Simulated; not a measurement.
TiZn₃: computed properties

Level of theory: DFT PBEsol, scalar-relativistic, plane waves, PAW.

Plane waves to 420 eV, a k mesh through Γ of 10×10×10 on the computed 4-atom cell and Gaussian smearing (0.10 eV); no spin polarisation.

The structure is relaxed at this level of theory with its symmetry kept. Whether it is the stable form of this composition wasn't checked.

Space group Pm-3m (No. 221). a = 3.855 Å, b = 3.855 Å, c = 3.855 Å, α = 90.00°, β = 90.00°, γ = 90.00°
```tsv
atom	site	symmetry	x	y	z
Ti	1a	m-3m	0.0000	0.0000	0.0000
Zn	3c	4/mm.m	0.0000	0.5000	0.5000
```

```
Space group                                                       : Pm-3m (No. 221)
Volume per atom                                                   : 14.32 Å³
Formation energy from the elements' standard states (uncorrected) : -0.213 eV/atom
Kohn–Sham band gap                                                : none (metal)
Density of states at the Fermi level                              : 3.22 states/eV per cell
Löwdin character within 0.5 eV of the Fermi level                 : Ti 3d 75 %, unprojected 20 %
Bulk modulus                                                      : 115 GPa
Its pressure derivative                                           : 4.6
Bader charges (e)                                                 : Ti (1 in the cell) 1.12, Zn (3 in the cell) -0.37
```

Spin polarisation was left out, and a magnetic state may lie lower.

Time and hardware: 8 of the runs behind this (inputs of 2 to 4 atoms) took 0.83 to 36 s of wall time each (median 8.1 s), on 1 to 4 threads of Arm Neoverse V1 (where recorded). Of these: PBEsol single point (5 runs), 7.4 to 36 s each on one thread; PBEsol cell relaxation, 32 s on one thread. This isn't a like-for-like benchmark. Some hosts were shared, and the program was a development build.
